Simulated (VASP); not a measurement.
Crystal: Li3Hg.

```
Hg Li
1.0
     0.00000    3.28050    3.28050
     3.28050    0.00000    3.28050
     3.28050    3.28050    0.00000
Hg Li
1 3
Direct
  0.00000 0.00000 0.00000
  0.50000 0.50000 0.50000
  0.75000 0.75000 0.75000
  0.25000 0.25000 0.25000
```

```yaml
Program: VASP 6.6.1
Task: single point
Functional: PBE
Potentials_or_basis: VASP PAW PBE potentials, release 64 (Hg, Li_sv)
Cutoff: 520 eV
k_mesh: 7 × 7 × 7
Occupations: fermi-dirac, width 0.05 eV
Spin: no spin polarisation
```

On this cell: largest force zero by symmetry; band gap on the k mesh none (metal or under the smearing width).

The same run follows on a disturbed copy (atoms moved at random, drawn with an rms of 0.05 Å):

```
Hg Li
1.0
     0.00000    3.28050    3.28050
     3.28050    0.00000    3.28050
     3.28050    3.28050    0.00000
Hg Li
1 3
Direct
  0.99994 0.99136 0.99773
  0.49520 0.50655 0.49454
  0.76062 0.73530 0.75110
  0.24262 0.25479 0.24086
```

**Question.** What does the disturbed cell give?

**Answer.** The energy (extrapolated to zero smearing) moves by +2.0 meV/atom; largest force 0.148 eV/Å; band gap on the k mesh none (metal or under the smearing width).

Forces on the atoms (eV/Å):
```
Hg   0.018 -0.002  0.037
Li  -0.055  0.044 -0.023
Li   0.056 -0.137 -0.001
Li  -0.019  0.095 -0.013
```

Run times: of two timed runs behind this (PBE single point; inputs of 4 atoms), the shorter needed 18 s of wall time and the longer 1.7 min, on one MPI rank of Intel Xeon 6975P-C (Granite Rapids). Launch command: `mpirun -np 1 vasp_std > vasp.out`. The hosts were shared, so the times are rough.
